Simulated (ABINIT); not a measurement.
# AgBr (Fm-3m) in ABINIT: notebook, part 2 of 2

ABINIT 10.8.3 (patched build).

**3. Single point, r2SCAN**

Input file run.abi:

```
# Pseudopotentials
pp_dirpath "./"
pseudos "Ag.GGA_PBE-JTH.xml, Br.GGA_PBE-JTH.xml"

# Structure
acell 3*1.0
rprim
     0.0000000000     5.4237974366     5.4237974366
     5.4237974366     0.0000000000     5.4237974366
     5.4237974366     5.4237974366     0.0000000000
ntypat 2
znucl 47 35
natom 2
typat 1 2
xred
     0.0000000000     0.0000000000     0.0000000000
     0.5000000000     0.5000000000     0.5000000000

# Plane-wave basis
ecut 544.227725 eV
pawecutdg 40.0

# k points
kptopt 1
ngkpt 10 10 10
nshiftk 1
shiftk 0.0 0.0 0.0

# Exchange and correlation
ixc -497498
usekden 1
pawxcdev 0

# Bands and occupations
nband 13
occopt 3
tsmear 0.05 eV

# SCF cycle
nstep 100
tolvrs 1.0e-7

# Output
iomode 3
prtwf 0
prteig 0
prtebands 0
prtden 1
prtvha 1
prtvclmb 1
prtpot 1
```

Potentials or basis: JTH PAW PBE v2.0.

Launch:

```sh
$ abinit run.abi > log 2>&1
```

run.abo:

```text
.Version 10.8.3 of ABINIT
 Symmetries : space group Fm -3 m (#225); Bravais cF (face-center cubic)
================================================================================
 Values of the parameters that define the memory need of the present run
     intxc =       0    ionmov =       0      iscf =      17    lmnmax =      18
     lnmax =       6     mgfft =      32  mpssoang =       3    mqgrid =    3001
     natom =       2  nloc_mem =       2    nspden =       1   nspinor =       1
    nsppol =       1      nsym =      48    n1xccc =       1    ntypat =       2
    occopt =       3   xclevel =       2
       mpw =        1375          nfft =       32768          nkpt =          47
 PAW method is used; the additional fine FFT grid is defined by:
   mgfftf=        45    nfftf =     91125
================================================================================
================================================================================

--------------------------------------------------------------------------------
------------- Echo of variables that govern the present computation ------------
--------------------------------------------------------------------------------
 -outvars: echo values of preprocessed input variables --------
            acell      1.0000000000E+00  1.0000000000E+00  1.0000000000E+00 Bohr
              amu      1.07868200E+02  7.99040000E+01
             ecut      2.00000000E+01 Hartree
              ixc     -497498
         kptrlatt       10    0    0      0   10    0      0    0   10
          kptrlen      7.67040789E+01
            natom           2
            nband          13
            ngfft          32      32      32
          ngfftdg          45      45      45
             nkpt          47
            nstep         100
             nsym          48
           ntypat           2
           occopt           3
        pawecutdg      4.00000000E+01 Hartree
         pawxcdev           0
        prtebands           0
           prteig           0
          prtkden           1
           prtpot           1
         prtvclmb           1
           prtvha           1
            prtwf           0
            rprim      0.0000000000E+00  5.4237974366E+00  5.4237974366E+00
                       5.4237974366E+00  0.0000000000E+00  5.4237974366E+00
                       5.4237974366E+00  5.4237974366E+00  0.0000000000E+00
          spgroup         225
           tolvrs      1.00000000E-07
           tsmear      1.83746611E-03 Hartree
            typat      1  2
          usekden           1
           useylm           1
           xangst      0.0000000000E+00  0.0000000000E+00  0.0000000000E+00
                       2.8701499981E+00  2.8701499981E+00  2.8701499981E+00
            xcart      0.0000000000E+00  0.0000000000E+00  0.0000000000E+00
                       5.4237974366E+00  5.4237974366E+00  5.4237974366E+00
             xred      0.0000000000E+00  0.0000000000E+00  0.0000000000E+00
                       5.0000000000E-01  5.0000000000E-01  5.0000000000E-01
            znucl       47.00000   35.00000

================================================================================

 chkinp: Checking input parameters for consistency.

================================================================================
== DATASET  1 ==================================================================

--- !DatasetInfo
iteration_state: {dtset: 1, }
dimensions: {natom: 2, nkpt: 47, mband: 13, nsppol: 1, nspinor: 1, nspden: 1, mpw: 1375, }
cutoff_energies: {ecut:  20.0, pawecutdg:  40.0, }
[... 93 lines left out ...]
- [  0.00000000E+00,  -3.67977902E-05,   0.00000000E+00, ]
- [  0.00000000E+00,   0.00000000E+00,  -3.67977902E-05, ]
pressure_GPa:   1.0826E+00
xred      :
- [  0.0000E+00,   0.0000E+00,   0.0000E+00, Ag]
- [  5.0000E-01,   5.0000E-01,   5.0000E-01, Br]
cartesian_forces: # hartree/bohr
- [ -0.00000000E+00,  -0.00000000E+00,  -0.00000000E+00, ]
- [ -0.00000000E+00,  -0.00000000E+00,  -0.00000000E+00, ]
force_length_stats: {min:   0.00000000E+00, max:   0.00000000E+00, mean:   0.00000000E+00, }
...

 Integrated electronic density in atomic spheres:
 ------------------------------------------------
 Atom  Sphere_radius  Integrated_density
    1        2.51516          9.65994897
    2        2.20919          4.93617000

================================================================================

 ----iterations are completed or convergence reached----

 Mean square residual over all n,k,spin=   41.554E-10; max=  16.886E-07
 reduced coordinates (array xred) for    2 atoms
       0.000000000000      0.000000000000      0.000000000000
       0.500000000000      0.500000000000      0.500000000000
 rms dE/dt=  0.0000E+00; max dE/dt=  0.0000E+00; dE/dt below (all hartree)
    1       0.000000000000      0.000000000000      0.000000000000
    2       0.000000000000      0.000000000000      0.000000000000

 cartesian coordinates (angstrom) at end:
    1      0.00000000000000     0.00000000000000     0.00000000000000
    2      2.87014999805569     2.87014999805569     2.87014999805569

 cartesian forces (hartree/bohr) at end:
    1     -0.00000000000000    -0.00000000000000    -0.00000000000000
    2     -0.00000000000000    -0.00000000000000    -0.00000000000000
 frms,max,avg= 0.0000000E+00 0.0000000E+00   0.000E+00  0.000E+00  0.000E+00 h/b

 cartesian forces (eV/Angstrom) at end:
    1     -0.00000000000000    -0.00000000000000    -0.00000000000000
    2     -0.00000000000000    -0.00000000000000    -0.00000000000000
 frms,max,avg= 0.0000000E+00 0.0000000E+00   0.000E+00  0.000E+00  0.000E+00 e/A
 length scales=  1.000000000000  1.000000000000  1.000000000000 bohr
              =  0.529177210544  0.529177210544  0.529177210544 angstroms
 Fermi (or HOMO) energy (hartree) =   0.04296   Average Vxc (hartree)=  -0.39072
 Eigenvalues (hartree) for nkpt=  47  k points:
 kpt#   1, nband= 13, wtk=  0.00100, kpt=  0.0000  0.0000  0.0000 (reduced coord)
  -0.55673   -0.08485   -0.08485   -0.08485   -0.08451   -0.08451   -0.05753   -0.05753
  -0.05753    0.06244    0.40080    0.40080    0.40080
      occupation numbers for kpt#   1
   2.00000    2.00000    2.00000    2.00000    2.00000    2.00000    2.00000    2.00000
   2.00000    0.00005    0.00000    0.00000    0.00000
 prteigrs : prtvol=0 or 1, do not print more k-points.

--- !EnergyTerms
iteration_state     : {dtset: 1, }
comment             : Components of total free energy in Hartree
kinetic             :  1.51199014296469E+01
hartree             :  1.08611385614299E+01
xc                  : -1.82663776605868E+01
Ewald energy        : -4.36615410115523E+01
psp_core            :  3.97165198306445E+00
local_psp           : -2.76253849418695E+01
PAW spherical_terms :  3.61865869647342E+01
internal            : -2.34140246751332E+01
'-kT*entropy'       : -2.51146979165126E-09
total_energy        : -2.34140246776447E+01
total_energy_eV     : -6.37128069076321E+02
...

--- !EnergyTermsDC
iteration_state     : {dtset: 1, }
comment             : '"Double-counting" decomposition of free energy'
band_energy         : -2.42307178674226E+00
Ewald energy        : -4.36615410115523E+01
psp_core            :  3.97165198306445E+00
xc_dc               : -2.06925753798365E+01
PAW spherical_terms :  3.93915496139989E+01
internal            : -2.34139865810677E+01
'-kT*entropy'       : -2.51146979165126E-09
total_energy_dc     : -2.34139865835792E+01
total_energy_dc_eV  : -6.37127032483990E+02
...

--- !EnergyTermsWithPAWCore
iteration_state     : {dtset: 1, }
comment             : 'Components of total free energy, including PAW core contributions'
Total energy        : -7.92349126762742E+03
Total energy DC     : -7.92349122953336E+03
Total energy (eV)   : -2.15609181300067E+05
Total energy DC (eV): -2.15609180263475E+05
...

 Cartesian components of stress tensor (hartree/bohr^3)
  sigma(1 1)= -3.67977902E-05  sigma(3 2)=  0.00000000E+00
  sigma(2 2)= -3.67977902E-05  sigma(3 1)=  0.00000000E+00
  sigma(3 3)= -3.67977902E-05  sigma(2 1)=  0.00000000E+00

-Cartesian components of stress tensor (GPa)         [Pressure=  1.0826E+00 GPa]
- sigma(1 1)= -1.08262836E+00  sigma(3 2)=  0.00000000E+00
- sigma(2 2)= -1.08262836E+00  sigma(3 1)=  0.00000000E+00
- sigma(3 3)= -1.08262836E+00  sigma(2 1)=  0.00000000E+00

== END DATASET(S) ==============================================================
================================================================================

 -outvars: echo values of variables after computation  --------
            acell      1.0000000000E+00  1.0000000000E+00  1.0000000000E+00 Bohr
           etotal     -2.3413986584E+01
            fcart     -0.0000000000E+00 -0.0000000000E+00 -0.0000000000E+00
                      -0.0000000000E+00 -0.0000000000E+00 -0.0000000000E+00
            rprim      0.0000000000E+00  5.4237974366E+00  5.4237974366E+00
                       5.4237974366E+00  0.0000000000E+00  5.4237974366E+00
                       5.4237974366E+00  5.4237974366E+00  0.0000000000E+00
           strten     -3.6797790153E-05 -3.6797790153E-05 -3.6797790153E-05
                       0.0000000000E+00  0.0000000000E+00  0.0000000000E+00
           xangst      0.0000000000E+00  0.0000000000E+00  0.0000000000E+00
                       2.8701499981E+00  2.8701499981E+00  2.8701499981E+00
             xred      0.0000000000E+00  0.0000000000E+00  0.0000000000E+00
                       5.0000000000E-01  5.0000000000E-01  5.0000000000E-01
 Calculation completed.
```

Results:

| Item | Value |
| --- | --- |
| Free energy | -637.1270 eV |
| Pressure | 1.1 GPa |
| Band gap on the k mesh | 1.23 eV, indirect (least direct gap 3.26 eV) |
| Valence electrons inside the program's atomic spheres | Ag 9.66; Br 4.94 |

Caveat: totals of a meta-GGA on PAW files have another zero than those of a GGA; the PAW data sets were made with another functional, which shifts forces and pressure a little. r2SCAN opens gaps a little over a GGA but as a rule still falls short of measured ones.
